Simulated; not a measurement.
# Does relaxation matter for the field gradients of KSn2Au4?

Start: an entry of the Crystallography Open Database (COD), taken as it stands.

Space group I-4c2 (No. 120); a = 8.8470, c = 8.1780 Å.

| site | Wyckoff | site symmetry | x | y | z |
| --- | --- | --- | --- | --- | --- |
| K | 4d | 2.22 | 0.0000 | 0.5000 | 0.0000 |
| Sn | 8e | ..2 | 0.3560 | 0.3560 | 0.2500 |
| Au | 16i | 1 | 0.1452 | 0.1575 | 0.0851 |

One atom of each set is listed; the run and its k-mesh use a cell of 14 atoms with edges of 7.47, 7.47, 7.47 Å.

The numbers come from a DFT calculation (PBE, plane waves and PAW (field gradients read without the response of the frozen cores, which leaves them typically 4 to 6 % off), scalar-relativistic, 420 eV cutoff, Γ-centred 6×6×6 k-points, Fermi–Dirac smearing 0.05 eV).

The largest force at the start is 0.19 eV/Å. Relaxing the ions at fixed cell moves them by 0.016 Å at most (atom 11, Au) and 0.013 Å rms. End positions:

K (0.0000, 0.5000, 0.0000)
Sn (0.3554, 0.3554, 0.2500)
Au (0.1446, 0.1563, 0.0838)

```
site  moved (Å)                                  first shell before                                   first shell after  V_zz before (10²¹ V/m²)  η before
   K      0.000  8 Au at 3.36–3.50 Å, 8 Sn at 3.97 Å, 2 K at 4.09 Å  8 Au at 3.37–3.50 Å, 8 Sn at 3.96 Å, 2 K at 4.09 Å                     3.70      0.23
  Sn      0.008                                 8 Au at 2.74–2.99 Å                                 8 Au at 2.73–2.99 Å                   -14.63      0.06
  Au      0.016            4 Au at 2.70–3.02 Å, 4 Sn at 2.74–2.99 Å            4 Au at 2.72–3.00 Å, 4 Sn at 2.73–2.99 Å                   -15.26      0.77
```

Q: What are V_zz and η after the relaxation?

A: 

| site | V_zz after | η after | change of V_zz |
| --- | --- | --- | --- |
| K | 3.71 | 0.22 | +0.01 |
| Sn | -15.01 | 0.06 | -0.38 |
| Au | -14.45 | 0.78 | +0.81 |

The largest change of V_zz is on Au, from -15.26 to -14.45. In per cent, |V_zz| changes by 0 on K, +3 on Sn, -5 on Au (all sites that start above 2).

At this cell the PBE pressure is 5 GPa, so with PBE the cell would grow if it were relaxed. The run finds no gap above 0.1 eV (a metal, or nearly one), so the gradients can move by 10 % or more with the k-mesh. Spin–orbit coupling is left out, which by the program's warning shifts gradients at and beside heavy atoms such as Au by some per cent, and by up to a factor of two.

Timing: of two timed runs behind this (inputs of 14 atoms), the shorter took 6 min of wall time and the longer 15 min, on one thread of AMD EPYC (Zen 3). Launch command: `dft run input.yaml --threads 1 --pin off --max-ram 3072MiB --backend cpu --events-out ev --progress --plain --runs-dir out`. The hosts were shared, so the times are rough. The program was a development build.
